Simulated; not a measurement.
# ThIr₃B₂

Computed with an electronic-structure code (plane waves, PAW, 420 eV cutoff): PBE, scalar-relativistic, no spin polarisation, Γ-centred 6×6×10 mesh, 0.05 eV Gaussian smearing. The datasets are the program's generated set soft_2.

```xyz
6
Lattice="5.4944 0.0000 0.0000 -2.7472 4.7583 0.0000 0.0000 0.0000 3.2306" Properties=species:S:1:pos:R:3 pbc="T T T"
Th    0.0000    0.0000    0.0000
B     0.0000    3.1722    0.0000
B     2.7472    1.5861    0.0000
Ir    2.7472    0.0000    1.6153
Ir    1.3736    2.3792    1.6153
Ir   -1.3736    2.3792    1.6153
```

The chain of runs began from a cell as deposited in COD, expanded in volume.

The run above is the reference. The same cell was run again with other input settings; several of them aren't fit for production, so the rows show the settings' effect and aren't properties of the material.

| keys changed | outcome | ΔE (meV/atom) | P (GPa) | gap on the mesh (eV) | cell moment (μB) | largest force component (eV/Å) | SCF iterations | rough core-seconds | new warnings |
| --- | --- | --- | --- | --- | --- | --- | --- | --- | --- |
| none (reference) | converged | 0.0 | 0.0 | metal | – | 0.000 | – | – | – |
| scf.mixing.preconditioner: "kerker"; kpoints.mp_grid.grid: [6, 6, 10] → [2, 2, 3] | converged | -28.0 | -1.7 | metal | – | 0.000 | 7 | 1.2 | – |
| hamiltonian.xc: "pbe" → "pbesol" | converged | – | -7.3 | metal | – | 0.000 | 6 | 9 | – |
| basis.xc_grid: 2; basis.ecutwfc: 420 → "800 eV"; accuracy: "high" | converged | -2.4 | 0.0 | metal | – | 0.000 | 9 | 19 | – |
| scf.occupations.width: 0.05 → null; scf.occupations.method: "gaussian" → "tetrahedron_uncorrected"; hamiltonian.pseudopotentials: {"kind": "paw", "source": "jth"}; hamiltonian.hubbard: {"sites": [{"species": "Ir", "l": "d", "u_eff": 5.0}], "double_counting": "amf"} | refused | – | – | – | – | – | 0 | 0.1 | – |
| crystal.symmetry: {"detect": false} | converged | 0.0 | 0.0 | metal | – | 0.000 | 6 | 40 | – |
| scf.eigensolver.kind: "davidson"; basis.precision: "f64"; scf.convergence.dr2_threshold: 1e-08 | converged | 0.0 | 0.0 | metal | – | 0.000 | 7 | 9 | stress scf threshold loose |

These changes also left energy (to 0.1 meV/atom), pressure, gap, moment and forces as in the reference: scf.mixing.preconditioner: "kerker_dos"; scf.n_extra_bands: 32.

ΔE is the energy with the smearing extrapolated to zero. It is left out where the change alters the Hamiltonian or the spin treatment. The varied runs start from atomic densities (corrected by the program's trained start where that serves), with the default search for lower states unless a row changes it.

**Question.** What happens with these changes: scf.occupations.width: 0.05 → null; scf.occupations.method: "gaussian" → "tetrahedron_uncorrected"?

**Answer.** outcome converged, ΔE (meV/atom) 12.5, P (GPa) 0.0, gap on the mesh (eV) metal, largest force component (eV/Å) 0.000, SCF iterations 6, rough core-seconds 6, new warnings band table not solved further.

**Question.** What happens with these changes: kpoints.mp_grid.grid: [6, 6, 10] → [4, 4, 7]; scf.convergence.dr2_threshold: 1e-08?

**Answer.** outcome converged, ΔE (meV/atom) 8.6, P (GPa) 0.0, gap on the mesh (eV) metal, largest force component (eV/Å) 0.000, SCF iterations 7, rough core-seconds 2.8, new warnings stress scf threshold loose.

Of the reference: No spin–orbit coupling, a notable omission for heavy elements. The cell is a metal with an odd number of electrons, and spin polarisation wasn't tried.

Hardware for the timed runs behind this: 4 threads of Arm Neoverse V2. The hosts were shared, and the program was a development build.
